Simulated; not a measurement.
Crystal: BaAs2Ru2.

```xyz
5
Lattice="-2.0856 2.0856 6.2125 2.0856 -2.0856 6.2125 2.0856 2.0856 -6.2125" Properties=species:S:1:pos:R:3 pbc="T T T"
Ba    0.0000    0.0000    0.0000
Ru    2.0856    0.0000    3.1062
Ru    0.0000    2.0856    3.1062
As    0.0000    0.0000    4.3317
As    0.0000    0.0000    8.0932
```

The cell is a database's computed one.

| Quantity | Value |
| --- | --- |
| Program | unnamed code |
| Task | relaxation of cell and atoms |
| Functional | PBE |
| Dispersion | D3(BJ) |
| Potentials or basis | built-in PAW |
| Cutoff | 420 eV (not typed: the program's choice for these potentials) |
| k mesh | 9 × 9 × 9 |
| Occupations | fermi-dirac, width 0.05 eV |
| Spin | no spin polarisation |

At the start: volume 21.62 Å³/atom.

Q: Where does the relaxation end?

A: It ends after 6 steps and the volume is 20.78 Å³/atom (-3.9 %); space group I4/mmm (No. 139, to 0.05 Å).

The path:
```
step  energy change (eV)  largest force (eV/Å)  volume (Å³)
   1              0.0000                0.3771       108.09
   2             -0.0323                0.2670       101.95
   3             -0.0497                0.0388       104.23
   4             -0.0504                0.0127       104.04
   5             -0.0506                0.0011       103.89
   6             -0.0499                0.0011       103.89
```

Final structure:
```xyz
5
Lattice="-2.0786 2.0786 6.0114 2.0786 -2.0786 6.0114 2.0786 2.0786 -6.0114" Properties=species:S:1:pos:R:3 pbc="T T T"
Ba    0.0000    0.0000    0.0000
Ru    2.0786    0.0000    3.0057
Ru    0.0000    2.0786    3.0057
As    0.0000    0.0000    4.2487
As    0.0000    0.0000    7.7740
```

Caveat: the plane-wave basis is chosen anew once the cell has moved, so the energies of steps on either side of that aren't comparable.

The PBE+D3(BJ) cell relaxation behind this (5 atoms in its input) needed 28 s (wall time) on 2 threads of Intel Xeon 6975P-C (Granite Rapids), with a peak memory of 0.69 GiB. Command: `dft run input.yaml --threads 2 --pin off --max-ram 5632MiB --backend cpu --events-out ev --progress --plain --runs-dir out`. The host was shared with other jobs. The program was a development build.
